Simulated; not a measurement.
# KCl (Sylvite) under changes of volume

One of the cells (31.151 Å³/atom); the others are scaled copies at fixed shape and fractional positions:

```
CELL_PARAMETERS angstrom
0.00000 3.14647 3.14647
3.14647 0.00000 3.14647
3.14647 3.14647 0.00000
ATOMIC_POSITIONS crystal
K 0.00000 0.00000 0.00000
Cl 0.50000 0.50000 0.50000
```

| Quantity | Value |
| --- | --- |
| Program | unnamed code |
| Functional | r2SCAN |
| Potentials or basis | all-electron LAPW, scalar-relativistic |
| Cutoff | 139 eV (chosen from the basis error) |
| Basis error allowed | 0.001 eV/atom |
| k mesh | 7 × 7 × 7 |
| Occupations | fermi-dirac, width 0.05 eV |
| Spin | no spin polarisation |

| volume (Å³/atom) | energy over the lowest point (meV/atom) | pressure (GPa) | gap on the mesh (eV) |
| --- | --- | --- | --- |
| 29.282 | 7.41 | 1.4 | 6.06 |
| 29.905 | ? | ? | ? |
| 30.528 | 0.73 | 0.4 | 5.90 |
| 31.151 | 0.00 | 0.0 | 5.83 |
| 31.774 | 0.75 | -0.4 | 5.76 |
| 32.397 | 2.83 | -0.7 | 5.69 |
| 33.020 | 6.08 | -1.0 | 5.63 |

What does the run at 29.905 Å³/atom give?

Energy over the lowest point 3.13 meV/atom; pressure 0.9 GPa; gap on the mesh 5.98 eV.

Worked out: A Birch-Murnaghan fit of order 3 (a polynomial in V^(-2/3)) to the other rows has its minimum at 31.13 Å³/atom with B0 = V·E''(V) = 19.1 GPa and B' = 4.8. It gives 3.13 meV/atom at 29.905 Å³/atom, against the run's 3.13, and -dE/dV = 0.8 GPa, against 0.9. A straight line through the other rows of the gap, of slope -3.58 eV per unit of ln V (its deformation potential), gives 5.98 eV, against the run's 5.98.

Energies are extrapolated to zero smearing.

Caveats: an odd mesh through Γ misses points on the zone boundary, where band edges often lie (some runs).

The runs don't all hold the same shells in valence.

Cost: 6 timed runs behind this (r2SCAN single point; inputs of 2 atoms) took 4.7 to 6.1 s of wall time each (median 5.4 s), on one thread of Arm Neoverse V1. Launch command: `dft run input.yaml --threads 1 --pin off --max-ram 3072MiB --backend cpu --events-out ev --progress --plain --runs-dir out`. The hosts were shared with other jobs. The program was a development build.
